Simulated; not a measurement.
# Structures of Be5Au: which is lowest?

Plane-wave DFT with scalar-relativistic PAW potentials, cutoff 420 eV, Γ-centred meshes chosen by cell and gap, Gaussian smearing with energies taken to zero width. Every cell was relaxed (cell and atoms) in a run of its own, within the symmetry of its start. Functional: PBE.

Relaxed structures (starts from databases or built by putting these elements on another compound's sites):
A. F-43m, 6 atoms in the computed cell, a = 6.113 Å; sites (symmetry × multiplicity) Be -43m × 4 + .3m × 16, Au -43m × 4; start: database
B. P6/mmm, 6 atoms in the computed cell, a = 4.276 Å, c = 3.656 Å; sites (symmetry × multiplicity) Be -6m2 × 2 + mmm × 3, Au 6/mmm × 1; start: built

Question: Rank them by energy. Could pressure change the order?

Answer:
| structure | group | E − E(lowest) (meV/atom) | V (Å³/atom) | gap on mesh (eV) |
| --- | --- | --- | --- | --- |
| A | F-43m | 0.0 | 9.52 | 0.00 |
| B | P6/mmm | 46 | 9.65 | 0.00 |

A is lowest, 46 meV/atom under B. The lowest is also the densest of these, so pressure wouldn't bring one of the others in at first order. Other structures may lie lower than all of these, and vibrations aren't counted.

Spin-orbit coupling is left out, which matters for the bands of heavy elements.

Run times: of two timed runs behind this (PBE cell relaxation; inputs of 6 atoms), the shorter took 18 s of wall time and the longer 35 s, on one thread of Arm Neoverse V2. Launch command: `dft run input.yaml --threads 1 --pin off --max-ram 2560MiB --backend cpu --events-out ev --progress --plain --runs-dir out`. The hosts were shared, so the times are rough. The program was a development build.
